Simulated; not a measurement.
ZrS3:

```
Zr S
1.0
     5.17848    0.00000    0.00000
     0.00000    3.65162    0.00000
    -1.18822    0.00000    9.12082
Zr S
2 6
Direct
  0.71524 0.25000 0.34821
  0.28476 0.75000 0.65179
  0.47662 0.75000 0.17619
  0.52338 0.25000 0.82381
  0.76214 0.75000 0.55279
  0.23786 0.25000 0.44721
  0.12574 0.25000 0.82409
  0.87426 0.75000 0.17591
```

The cell comes from a database or a generator and needn't be the stable form of this composition.

| Item | Value |
| --- | --- |
| Program | unnamed code |
| Task | relaxation of cell and atoms |
| Functional | LDA |
| Potentials or basis | built-in PAW |
| Cutoff | 420 eV (not typed: the program's choice for these potentials) |
| k mesh | 5 × 7 × 3 |
| Occupations | fermi-dirac, width 0.05 eV |
| Spin | no spin polarisation |
| Hubbard terms | Zr d U = 6.2 eV |

At the start: volume 21.56 Å³/atom.

**Question.** Where does the relaxation end?

**Answer.** It ends after 8 steps and the volume is 20.52 Å³/atom (-4.8 %); space group P2_1/m (No. 11, to 0.05 Å).

The path:
```
step  energy change (eV)  largest force (eV/Å)  volume (Å³)
   1              0.0000                0.3857       172.47
   2             -0.0627                0.1474       162.62
   3             -0.0694                0.0257       164.66
   4             -0.0697                0.0118       164.32
   5             -0.0700                0.0082       164.16
   6             -0.0692                0.0082       164.16
   7             -0.0692                0.0007       164.12
   8             -0.0692                0.0007       164.12
```

Final structure:
```
Zr S
1.0
     5.05446    0.00000    0.00801
     0.00000    3.69448    0.00000
    -1.14565    0.00000    8.78709
Zr S
2 6
Direct
  0.71488 0.25000 0.34105
  0.28512 0.75000 0.65895
  0.46665 0.75000 0.16656
  0.53335 0.25000 0.83344
  0.76199 0.75000 0.55304
  0.23801 0.25000 0.44696
  0.12197 0.25000 0.83690
  0.87803 0.75000 0.16310
```

Caveat: the plane-wave basis is chosen anew once the cell has moved, so the energies of steps on either side of that aren't comparable; the PAW data sets come from PBE, with cores solved anew for the run's functional, which leaves a small shift of forces and pressure.

Cost: the LDA+U cell relaxation behind this (8 atoms in its input) needed 60 s on 4 threads of Arm Neoverse N1, with a peak memory of 0.71 GiB. The command was `dft run input.yaml --threads 4 --pin off --max-ram 10240MiB --backend cpu --events-out ev --progress --plain --runs-dir out`. The host was shared with other jobs. The program was a development build.
